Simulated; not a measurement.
## MgB2H6O7 — ¹⁷O NMR of the central transition

Cell: a Materials Project structure (computed, not necessarily an observed phase), atoms as given.

Space group P4_2/n:1 (No. 86); a = 7.6919, c = 8.2237 Å.

| site | Wyckoff | site symmetry | x | y | z |
| --- | --- | --- | --- | --- | --- |
| Mg | 4c | -1 | 0.7500 | 0.2500 | 0.7500 |
| B | 8g | 1 | 0.6138 | 0.1224 | 0.1060 |
| H13 | 8g | 1 | 0.5388 | 0.1368 | 0.3474 |
| H14 | 8g | 1 | 0.6039 | 0.6399 | 0.6857 |
| H16 | 8g | 1 | 0.6352 | 0.6972 | 0.9563 |
| O37 | 4e | 2.. | 0.5000 | 0.0000 | 0.0166 |
| O39 | 8g | 1 | 0.5246 | 0.7383 | 0.6664 |
| O40 | 8g | 1 | 0.5205 | 0.2081 | 0.2476 |
| O41 | 8g | 1 | 0.6588 | 0.2645 | 0.9905 |

One atom of each set is listed.

All values are calculated (DFT, r2SCAN, plane waves and PAW, scalar-relativistic, 500 eV cutoff, Γ-centred 3×3×3 k-points, Fermi–Dirac smearing 0.02 eV), not measured.

¹⁷O has I = 5/2 and Q = -25.58 mb (Pyykkö 2018); at 18.8 T its Larmor frequency is ν₀ = 108.6 MHz. Only the quadrupole interaction is simulated: positions count from each site's isotropic chemical shift, and J coupling is left out, as are shift anisotropy and dipolar coupling, which fast spinning averages.

(1) What does the ¹⁷O spectrum (fast magic-angle spinning) show for each site?

## Answers

(1) 

```
site                                                       first shell  C_Q (MHz)     η  P_Q (MHz)  δ_QIS (ppm)  breadth (kHz)
 O37     2 B at 1.48 Å, angle 120°; also 2 H at 1.77 Å, 2 Mg at 3.33 Å      -5.55  0.96       6.34        -20.5           4.91
 O39                      1 H at 0.98 Å, 1 B at 1.45 Å, 1 Mg at 2.22 Å       7.22  0.90       8.14        -33.7           8.16
 O40  1 H at 1.00 Å, 1 B at 1.52 Å, 1 Mg at 2.11 Å; also 1 H at 1.80 Å      -6.36  0.87       7.12        -25.8           6.29
 O41                      1 H at 0.93 Å, 1 B at 1.49 Å, 1 Mg at 2.10 Å      -7.47  0.96       8.53        -37.1           8.89
```

δ_QIS = −(ν_Q²/30ν₀²)[I(I+1) − 3/4](1 + η²/3) × 10⁶ ppm with ν_Q = 3|C_Q|/[2I(2I−1)]; it falls as 1/B₀² in ppm, and the breadth as 1/B₀ in kHz.

The largest force is 2.0 eV/Å, so the atoms aren't at the calculated equilibrium and relaxing them would move these values.

Cost: the run behind this (64 atoms in its input) took 1.9 min of wall time on one thread of Intel Xeon Platinum 8259CL (Skylake/Cascade Lake). Launch command: `dft run input.yaml --threads 1 --pin off --max-ram 2560MiB --backend cpu --events-out ev --progress --plain --runs-dir out`. The host was shared, so the time is rough. The program was a development build.
